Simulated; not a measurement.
# CdI2: frozen-core PAW against all-electron methods

```yaml
crystal:
  lattice:
    - [4.24000, 0.00000, 0.00000]
    - [-2.12000, 3.67195, 0.00000]
    - [0.00000, 0.00000, 13.67000]
  atoms:
    - { symbol: Cd, position: [0.33333, 0.66667, 0.00000] }
    - { symbol: Cd, position: [0.66667, 0.33333, 0.50000] }
    - { symbol: I, position: [0.33333, 0.66667, 0.37500] }
    - { symbol: I, position: [0.66667, 0.33333, 0.87500] }
    - { symbol: I, position: [0.00000, 0.00000, 0.62500] }
    - { symbol: I, position: [0.00000, 0.00000, 0.12500] }
```

Atom numbers follow the list: Cd1, Cd2, I3, I4, I5, I6.

The cell is COD entry 9009138, as deposited and not checked against the literature; nothing was relaxed. Its inner coordinates are ideal values, not refined ones.

Spin–orbit coupling is left out, though it moves levels of the heavy atoms by tenths of an eV or more.

All numbers are computed: DFT, PBE, PAW with the program's default frozen-core files, scalar-relativistic; DFT, PBE, all-electron LAPW, scalar-relativistic.

For PAW: a Γ-centred 6×6×2 k mesh, Fermi–Dirac smearing of 0.01 eV, cutoff 420 eV, no spin polarisation. LAPW targets a basis error of 0.5 meV/atom. The runs share mesh, smearing and spin set-up. Plane-wave (PAW) pressures include the program's estimate of the Pulay term.

Stress and pressure are positive in compression.

Levels count from the top of the valence band.

PAW results:

```
                      quantity     PAW
                pressure (GPa)    1.97
         force on I3, z (eV/Å)  -0.125
         force on I5, z (eV/Å)   0.128
                 band gap (eV)   2.232
highest filled level at Γ (eV)  -0.022
  lowest empty level at Γ (eV)   2.480
highest filled level at A (eV)  -0.081
  lowest empty level at A (eV)   3.106
```

**Question.** What does LAPW (all electrons) give for the same quantities?

**Answer.** 
```
                      quantity    LAPW
                pressure (GPa)    1.98
         force on I3, z (eV/Å)  -0.125
         force on I5, z (eV/Å)   0.129
                 band gap (eV)   2.232
highest filled level at Γ (eV)  -0.022
  lowest empty level at Γ (eV)   2.480
highest filled level at A (eV)  -0.080
  lowest empty level at A (eV)   3.105
```

Run times: of two timed runs behind this (inputs of 6 atoms), the shorter took 44 s of wall time and the longer 90 s, on 2 threads (processor not recorded). The program was a development build.
